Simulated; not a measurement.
## HfSeS (P3m1)

Theory: DFT PBE+D3(BJ), scalar-relativistic, plane waves, PAW.

Settings: cutoff 420 eV, Γ-centred mesh 12×12×6 on the computed 3-atom cell, Gaussian smearing of 0.02 eV; no spin polarisation.

The structure is relaxed at this level of theory with its symmetry kept. Whether it is the stable form of this composition wasn't checked.

It takes space group P3m1 (No. 156, trigonal). The conventional cell has a = 3.661 Å, b = 3.661 Å, c = 5.934 Å, α = 90.00°, β = 90.00°, γ = 120.00°. Hf (site symmetry 3m) is surrounded by 3 S at 2.54 Å and 3 Se at 2.67 Å. Se (site symmetry 3m) is surrounded by 3 Hf at 2.67 Å. S (site symmetry 3m) has 3 Hf at 2.54 Å as nearest neighbours.

* Volume per atom: 22.96 Å³
* Kohn–Sham band gap: 0.54 eV
* Löwdin character of the top 1 eV of the valence band: Se 4p 55 %, S 3p 31 %, Hf 5d 12 %
* Löwdin character of the lowest 1 eV of the conduction band: Hf 5d 74 %, S 3p 10 %, Se 4p 9 %
* Bader charges (e): Hf (1 in the cell) 2.03, Se (1 in the cell) -0.95, S (1 in the cell) -1.09

Spin-orbit coupling is left out, which matters for the bands of heavy elements.

Run time: the PBE+D3(BJ) single point behind this (3 atoms in its input) took 80 s (wall time) on one thread (processor not recorded). The program was a development build.
